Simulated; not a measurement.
# TlF: clamped-ion strain scan

Computed with an electronic-structure code, DFT PBEsol, scalar-relativistic, plane waves, PAW. Settings: plane waves to 420 eV, k-mesh 8×8×8 (Γ-centred), Gaussian smearing 0.05 eV. Spin–orbit coupling is left out, which matters for the heavy elements here. No spin polarisation. Energies are free energies at this smearing, counted from the undisturbed cell; pressure is positive in compression.

The starting cell (as given, not relaxed at this level; it stands at 0.7 GPa, and it needn't be the usual structure):

```
CELL_PARAMETERS angstrom
0.00000 2.74750 3.04000
2.59000 0.00000 3.04000
2.59000 2.74750 0.00000
ATOMIC_POSITIONS crystal
Tl 0.00000 0.00000 0.00000
F 0.50000 0.50000 0.50000
```

The cell is strained by ε times the Voigt pattern (1, 1, 0, 0, 0, 0) (xx, yy, zz, yz, xz, xy; engineering shear) with fractional coordinates fixed.

| ε | ΔE (meV/atom) | stress summed along the pattern (GPa, tension positive) | pressure (GPa) | gap on the mesh (eV) |
| --- | --- | --- | --- | --- |
| -0.0400 | 56.5 | -18.42 | 5.9 | 1.42 |
| -0.0300 | 35.4 | -14.15 | 4.3 | 1.52 |
| -0.0200 | ? | -10.41 | 3.0 | ? |
| -0.0100 | 7.6 | -7.15 | 1.8 | 1.72 |
| 0.0000 | 0.0 | -4.30 | 0.7 | 1.81 |
| 0.0100 | -4.1 | -1.83 | -0.2 | 1.90 |
| 0.0200 | -5.1 | 0.30 | -1.0 | 1.98 |
| 0.0300 | -3.4 | 2.15 | -1.7 | 2.05 |
| 0.0350 | -1.6 | ? | -2.1 | ? |
| 0.0400 | ? | 3.73 | -2.3 | ? |

(1) Give the withheld values.

Results:

(1) ΔE (meV/atom) at ε = -0.0200: 19.3; gap on the mesh (eV) at ε = -0.0200: 1.62; stress summed along the pattern (GPa, tension positive) at ε = 0.0350: 2.97; gap on the mesh (eV) at ε = 0.0350: 2.09; ΔE (meV/atom) at ε = 0.0400: 0.7; gap on the mesh (eV) at ε = 0.0400: 2.12.

Time and hardware: 10 of the runs behind this (PBEsol single point; inputs of 2 atoms) needed 1.8 to 3.4 s of wall time each (median 2.2 s), on one thread (processor not recorded). Launch command: `dft run input.yaml --threads 1 --pin off --max-ram 1228MiB --backend cpu --events-out ev --progress --plain --runs-dir out`. The program was a development build.
